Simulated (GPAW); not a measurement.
# NbRu (Pm-3m) in GPAW: notebook, part 2 of 3

GPAW 26.7.0. Earlier steps stand in the parts before.

## Step 3: Elastic constants, PBEsol, 16.14 Å³/atom

Contents of run.py:

```python
import json
import numpy as np
import spglib
from ase.constraints import FixSymmetry
from ase.filters import FrechetCellFilter
from ase.io import read, write
from ase.optimize import BFGS
from ase.stress import full_3x3_to_voigt_6_stress, voigt_6_to_full_3x3_strain, voigt_6_to_full_3x3_stress
from ase.units import GPa
from gpaw import GPAW, PW, setup_paths

setup_paths.insert(0, '.')

atoms = read('POSCAR')

calc = GPAW(mode=PW(600),
            xc='PBEsol',
            kpts={'size': (8, 8, 8), 'gamma': True},
            occupations={'name': 'fermi-dirac', 'width': 0.05},
            nbands=28,
            convergence={'density': 1e-06, 'eigenstates': 1e-09},
            maxiter=150,
            txt='gpaw.txt')
atoms.calc = calc
atoms.set_constraint(FixSymmetry(atoms))
BFGS(FrechetCellFilter(atoms), trajectory='relax.traj', logfile='-').run(fmax=0.005, steps=40)
atoms.set_constraint()
energy = atoms.get_potential_energy()
forces = atoms.get_forces()
stress = atoms.get_stress()
calc.write('gs.gpw')
write('result.traj', atoms)
print('Cell:', atoms.cell.cellpar().round(4))
print(atoms.get_scaled_positions().round(5))

gpts = tuple(int(n) for n in calc.get_number_of_grid_points())
cell = atoms.cell[:].T
dataset = spglib.get_symmetry((atoms.cell[:], atoms.get_scaled_positions(), atoms.numbers), symprec=1e-4)
rotations = [cell @ w @ np.linalg.inv(cell) for w in dataset['rotations']]
strains, clamped, relaxed = [], [], []
for v in [0, 3]:
    for e in (-0.005, 0.005):
        voigt = np.zeros(6)
        voigt[v] = e
        F = voigt_6_to_full_3x3_strain(voigt)
        a = atoms.copy()
        a.set_cell(atoms.cell[:] @ F, scale_atoms=True)
        c = GPAW(mode=PW(600),
                 xc='PBEsol',
                 kpts={'size': (8, 8, 8), 'gamma': True},
                 occupations={'name': 'fermi-dirac', 'width': 0.05},
                 nbands=28,
                 convergence={'density': 1e-06, 'eigenstates': 1e-09},
                 maxiter=150,
                 gpts=gpts,
                 txt=f'strain-{v}{e:+.3f}.txt')
        a.calc = c
        s0 = s1 = a.get_stress() - stress
        BFGS(a, logfile=None).run(fmax=0.003, steps=25)
        s1 = a.get_stress() - stress
        print(v, e, 'clamped', (s0 / GPa).round(3), 'relaxed', (s1 / GPa).round(3), flush=True)
        for R in rotations:  # images under the point group
            eps = R @ (F - np.eye(3)) @ R.T
            strains.append(full_3x3_to_voigt_6_stress(eps) * [1, 1, 1, 2, 2, 2])
            for s, rows in ((s0, clamped), (s1, relaxed)):
                rows.append(full_3x3_to_voigt_6_stress(R @ voigt_6_to_full_3x3_stress(s) @ R.T))

C0, C = (np.linalg.lstsq(np.array(strains), np.array(s), rcond=None)[0].T / GPa for s in (clamped, relaxed))
print('Clamped-ion Cij (GPa):')
print(C0.round(1))
print('Relaxed-ion Cij (GPa):')
print(C.round(1))
json.dump({'clamped': C0.tolist(), 'relaxed': C.tolist()}, open('elastic.json', 'w'))
```

Contents of POSCAR:

```
NbRu
1.0
    3.1840000000      0.0000000000      0.0000000000
    0.0000000000      3.1840000000      0.0000000000
    0.0000000000      0.0000000000      3.1840000000
Ru Nb
1 1
Direct
    0.5000000000      0.5000000000      0.5000000000
    0.0000000000      0.0000000000      0.0000000000
```

Potentials or basis: PAW data sets generated in the run's folder for this functional, pw.

The run is started by

```
> gpaw-setup -f PBEsol Nb Ru
> OMP_NUM_THREADS=1 python run.py
```

gpaw.txt:

```text
__  _  _
 | _ |_)|_||  |
 |__||  | ||/\| - 26.7.0

Input parameters:
  mode=PW(ecut=600.0),
  convergence={'density': 1e-06, 'eigenstates': 1e-09},
  kpts=MonkhorstPack(size=(8, 8, 8), gamma=True),
  maxiter=150,
  nbands=28,
  occupations=Occupations(name='fermi-dirac', width=0.05),
  xc=XC(name='PBEsol')

Diagonalizing LCAO Hamiltonian
Converting LCAO to pw mode
   .-------.
  /|       |
 * |       |
 | |  Ru   |
 | .-------.
 |/       /
 Nb------*

Atoms  # Å, Bohr magnetons
|   | symbol |         x |         y |         z |    initial magnetic moments |
|---|--------|-----------|-----------|-----------|-----------------------------|
| 0 |     Ru |  1.592000 |  1.592000 |  1.592000 | ( 0.0000,  0.0000,  0.0000) |
| 1 |     Nb | -0.000000 | -0.000000 | -0.000000 | ( 0.0000,  0.0000,  0.0000) |

Unit cell  # Å
| periodic |        x |        y |        z |  lengths |    angles |
|----------|----------|----------|----------|----------|-----------|
|      yes | 3.184000 | 0.000000 | 0.000000 | 3.184000 | 90.000000 |
|      yes | 0.000000 | 3.184000 | 0.000000 | 3.184000 | 90.000000 |
|      yes | 0.000000 | 0.000000 | 3.184000 | 3.184000 | 90.000000 |

Number of symmetries: 48
Symmetry operations  # r_c * U_cc + t_c -> r_c
|    | kind |            matrix            |
|----|------|------------------------------|
|  0 |  E   |  1, 0, 0,  0, 1, 0,  0, 0, 1 |
|  1 |  σ   |  1, 0, 0,  0, 1, 0,  0, 0,-1 |
|  2 |  σ   |  1, 0, 0,  0, 0, 1,  0, 1, 0 |
|  3 |  C4  |  1, 0, 0,  0, 0, 1,  0,-1, 0 |
|  4 |  C4  |  1, 0, 0,  0, 0,-1,  0, 1, 0 |
|  5 |  σ   |  1, 0, 0,  0, 0,-1,  0,-1, 0 |
|  6 |  σ   |  1, 0, 0,  0,-1, 0,  0, 0, 1 |
|  7 |  C2  |  1, 0, 0,  0,-1, 0,  0, 0,-1 |
|  8 |  σ   |  0, 1, 0,  1, 0, 0,  0, 0, 1 |
[... 233 lines left out ...]
Stress tensor  # eV/Ang^3
|        x |        y |        z |
|----------|----------|----------|
| 0.063881 | 0.000000 | 0.000000 |
| 0.000000 | 0.063881 | 0.000000 |
| 0.000000 | 0.000000 | 0.063881 |

Forces  # eV/Ang
|       x |       y |       z |
[... 36 lines left out ...]
|  6 |  σ   |  1, 0, 0,  0,-1, 0,  0, 0, 1 |
|  7 |  C2  |  1, 0, 0,  0,-1, 0,  0, 0,-1 |
|  8 |  σ   |  0, 1, 0,  1, 0, 0,  0, 0, 1 |
[... 239 lines left out ...]
Forces  # eV/Ang
|        x |        y |        z |
|----------|----------|----------|
|  0.00000 | -0.00000 |  0.00000 |  # Ru   0
| -0.00000 |  0.00000 | -0.00000 |  # Nb   1

Interpolating wave functions to new cell

            Ru

       Nb

Atoms  # Å, Bohr magnetons
|   | symbol |         x |         y |         z |    initial magnetic moments |
|---|--------|-----------|-----------|-----------|-----------------------------|
| 0 |     Ru |  1.567744 |  1.567744 |  1.567744 | ( 0.0000,  0.0000,  0.0000) |
| 1 |     Nb | -0.000000 | -0.000000 | -0.000000 | ( 0.0000,  0.0000,  0.0000) |

Unit cell  # Å
| periodic |        x |        y |         z |  lengths |    angles |
|----------|----------|----------|-----------|----------|-----------|
|      yes | 3.135488 | 0.000000 |  0.000000 | 3.135488 | 90.000000 |
|      yes | 0.000000 | 3.135488 | -0.000000 | 3.135488 | 90.000000 |
|      yes | 0.000000 | 0.000000 |  3.135488 | 3.135488 | 90.000000 |

Number of symmetries: 48
Symmetry operations  # r_c * U_cc + t_c -> r_c
|    | kind |            matrix            |
|----|------|------------------------------|
|  0 |  E   |  1, 0, 0,  0, 1, 0,  0, 0, 1 |
|  1 |  σ   |  1, 0, 0,  0, 1, 0,  0, 0,-1 |
|  2 |  σ   |  1, 0, 0,  0, 0, 1,  0, 1, 0 |
|  3 |  C4  |  1, 0, 0,  0, 0, 1,  0,-1, 0 |
|  4 |  C4  |  1, 0, 0,  0, 0,-1,  0, 1, 0 |
|  5 |  σ   |  1, 0, 0,  0, 0,-1,  0,-1, 0 |
|  6 |  σ   |  1, 0, 0,  0,-1, 0,  0, 0, 1 |
|  7 |  C2  |  1, 0, 0,  0,-1, 0,  0, 0,-1 |
|  8 |  σ   |  0, 1, 0,  1, 0, 0,  0, 0, 1 |
[... 229 lines left out ...]
No gap
No difference between direct/indirect transitions

Stress tensor  # eV/Ang^3
|         x |         y |         z |
|-----------|-----------|-----------|
| -0.001849 |  0.000000 |  0.000000 |
|  0.000000 | -0.001849 |  0.000000 |
|  0.000000 |  0.000000 | -0.001849 |

Forces  # eV/Ang
|       x |        y |       z |
|---------|----------|---------|
| 0.00000 | -0.00000 | 0.00000 |  # Ru   0
| 0.00000 |  0.00000 | 0.00000 |  # Nb   1

Interpolating wave functions to new cell

            Ru

       Nb

Atoms  # Å, Bohr magnetons
|   | symbol |         x |         y |         z |    initial magnetic moments |
|---|--------|-----------|-----------|-----------|-----------------------------|
| 0 |     Ru |  1.568376 |  1.568376 |  1.568376 | ( 0.0000,  0.0000,  0.0000) |
| 1 |     Nb | -0.000000 | -0.000000 | -0.000000 | ( 0.0000,  0.0000,  0.0000) |

Unit cell  # Å
| periodic |         x |        y |         z |  lengths |    angles |
|----------|-----------|----------|-----------|----------|-----------|
|      yes |  3.136752 | 0.000000 | -0.000000 | 3.136752 | 90.000000 |
|      yes |  0.000000 | 3.136752 |  0.000000 | 3.136752 | 90.000000 |
|      yes | -0.000000 | 0.000000 |  3.136752 | 3.136752 | 90.000000 |

Number of symmetries: 48
Symmetry operations  # r_c * U_cc + t_c -> r_c
|    | kind |            matrix            |
|----|------|------------------------------|
|  0 |  E   |  1, 0, 0,  0, 1, 0,  0, 0, 1 |
|  1 |  σ   |  1, 0, 0,  0, 1, 0,  0, 0,-1 |
|  2 |  σ   |  1, 0, 0,  0, 0, 1,  0, 1, 0 |
|  3 |  C4  |  1, 0, 0,  0, 0, 1,  0,-1, 0 |
|  4 |  C4  |  1, 0, 0,  0, 0,-1,  0, 1, 0 |
|  5 |  σ   |  1, 0, 0,  0, 0,-1,  0,-1, 0 |
|  6 |  σ   |  1, 0, 0,  0,-1, 0,  0, 0, 1 |
|  7 |  C2  |  1, 0, 0,  0,-1, 0,  0, 0,-1 |
|  8 |  σ   |  0, 1, 0,  1, 0, 0,  0, 0, 1 |
[... 238 lines left out ...]
Forces  # eV/Ang
|        x |        y |        z |
|----------|----------|----------|
| -0.00000 | -0.00000 | -0.00000 |  # Ru   0
| -0.00000 | -0.00000 | -0.00000 |  # Nb   1

# Writing to gs.gpw (mode='')
```

stdout:

```text
Step          Energy          fmax
BFGS:    0      -21.736254        1.031012
BFGS:    1      -21.770285        0.536481
BFGS:    2      -21.781742        0.028506
BFGS:    3      -21.781815        0.000721
Cell: [ 3.1368  3.1368  3.1368 90.     90.     90.    ]
[[0.5 0.5 0.5]
 [1.  1.  1. ]]
0 -0.005 clamped [-0.252 -1.777 -1.777  0.     0.     0.   ] relaxed [-0.252 -1.777 -1.777  0.     0.     0.   ]
0 0.005 clamped [0.171 1.775 1.775 0.    0.    0.   ] relaxed [0.171 1.775 1.775 0.    0.    0.   ]
3 -0.005 clamped [ 0.    -0.006 -0.006 -0.384  0.     0.   ] relaxed [ 0.    -0.006 -0.006 -0.384  0.     0.   ]
3 0.005 clamped [ 0.    -0.006 -0.006  0.384 -0.     0.   ] relaxed [ 0.    -0.006 -0.006  0.384 -0.     0.   ]
Clamped-ion Cij (GPa):
[[ 42.3 355.3 355.3   0.   -0.   -0. ]
 [355.3  42.3 355.3   0.   -0.   -0. ]
 [355.3 355.3  42.3   0.    0.   -0. ]
 [  0.   -0.    0.   76.8  -0.   -0. ]
 [ -0.   -0.   -0.    0.   76.8   0. ]
 [  0.    0.   -0.    0.   -0.   76.8]]
Relaxed-ion Cij (GPa):
[[ 42.3 355.3 355.3   0.   -0.   -0. ]
 [355.3  42.3 355.3   0.   -0.   -0. ]
 [355.3 355.3  42.3   0.    0.   -0. ]
 [  0.   -0.    0.   76.8  -0.   -0. ]
 [ -0.   -0.   -0.    0.   76.8   0. ]
 [  0.    0.   -0.    0.   -0.   76.8]]
```

strain-0-0.005.txt:

```text
SCF iterations
|iter     | |      energy | eigst |  dens |
|---------|-|-------------|-------|-------|
|iter:   1| |  -23.284238 | +0.16 |       |
|iter:   2| |  -23.012591 | -2.57 | -1.04 |
|iter:   3| |  -22.007416 | -1.51 | -1.08 |
|iter:   4| |  -22.319361 | -1.98 | -1.35 |
|iter:   5| |  -21.769180 | -2.53 | -1.24 |
|iter:   6| |  -21.767213 | -4.24 | -2.13 |
[... 46 lines left out ...]
|         21 |        22.128 |     0.000 |
|        ... |               |           |
|         27 |        33.185 |     0.000 |

No gap
No difference between direct/indirect transitions

Stress tensor  # eV/Ang^3
|         x |         y |         z |
|-----------|-----------|-----------|
| -0.001525 |  0.000000 |  0.000000 |
|  0.000000 | -0.011047 |  0.000000 |
|  0.000000 |  0.000000 | -0.011047 |

Forces  # eV/Ang
|       x |       y |       z
```

Run time: 4.6 min. Hardware: 1 thread of Arm Neoverse V2, shared host; peak memory 0.34 GiB.

What came out:

```yaml
Free_energy: -21.7818 eV
Relaxed_volume: 15.43 Å³/atom
Relaxed_cell: a = 3.137 Å, b = 3.137 Å, c = 3.137 Å, α = 90.00°, β = 90.00°, γ = 90.00°
Space_group_after_relaxing_to_0.05_Å: Pm-3m (No. 221)
Pressure_after_relaxing: 0.0 GPa
Band_gap_on_the_k_mesh: none (metal or under the smearing width)
Elastic_constants_C11_C12_C44: 42, 355, 77 GPa
Voigt_bulk_modulus: 251 GPa
```

Caveat: the density grid can change from cell to cell, which puts small steps into energies and stress; the elastic tensor has a negative eigenvalue, so either the cell is unstable as it stands or the mesh is too thin.

(Part 2 of 3 ends here.)
